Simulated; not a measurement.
Sb: stiffness from a series of strains

```
CELL_PARAMETERS angstrom
-1.50500 1.50500 2.48000
1.50500 -1.50500 2.48000
1.50500 1.50500 -2.48000
ATOMIC_POSITIONS crystal
Sb 0.00000 0.00000 0.00000
```

The cell comes from COD entry 9013010, which wasn't checked; take it as a given geometry.

Spin–orbit coupling is left out, though it moves levels of the heavy atoms by tenths of an eV or more.

Theory: DFT, PBE, all-electron LAPW, scalar-relativistic.

Numerical set-up: a Γ-centred 19×19×19 k mesh, Fermi–Dirac smearing of 0.05 eV, basis error target 0.25 meV/atom, no spin polarisation.

The strain is applied along the Cartesian axes of the cell as listed (the other components stay zero). Fractional coordinates are held (clamped ions).

σ is the change of stress from the unstrained cell, whose pressure is 19.25 GPa (positive in compression); in σ tension is positive, so slopes are stress–strain coefficients at that pressure. In a metal the k mesh adds noise.

Only quantities that a quadratic follows smoothly over the whole series are listed; rougher ones are left out.

```tsv
εzz	σzz (GPa)	σxx (GPa)
-0.0300	-5.44	-3.50
-0.0200	-3.58	-2.24
-0.0100	-1.68	-1.11
0.0000	0.00	0.00
0.0100	1.30	1.16
0.0300	3.50	3.37
```

(1) Fit the series and read off the stiffness at zero strain.

(2) One run, at εzz = 0.0200, is withheld. Predict its row.

Answers

(1) Least-squares fits y = p0 + p1 x + p2 x² to the rows give σzz (GPa): p1 = 150, p2 = -1000; σxx (GPa): p1 = 114, p2 = -95. So C33 = 150 GPa and C13 = 114 GPa, for these axes.

(2) The fits give 2.52, 2.27; the run gave 2.31, 2.33.

Cost: 7 timed runs behind this took 48 to 50 s of wall time each (median 49 s), on one thread of Arm Neoverse V1 or Arm Neoverse V2. Launch command of the longest: `dft run input.yaml --threads 1 --pin off --max-ram 2048MiB --backend cpu --events-out ev --progress --plain --runs-dir out`. The hosts were shared, and the program was a development build.
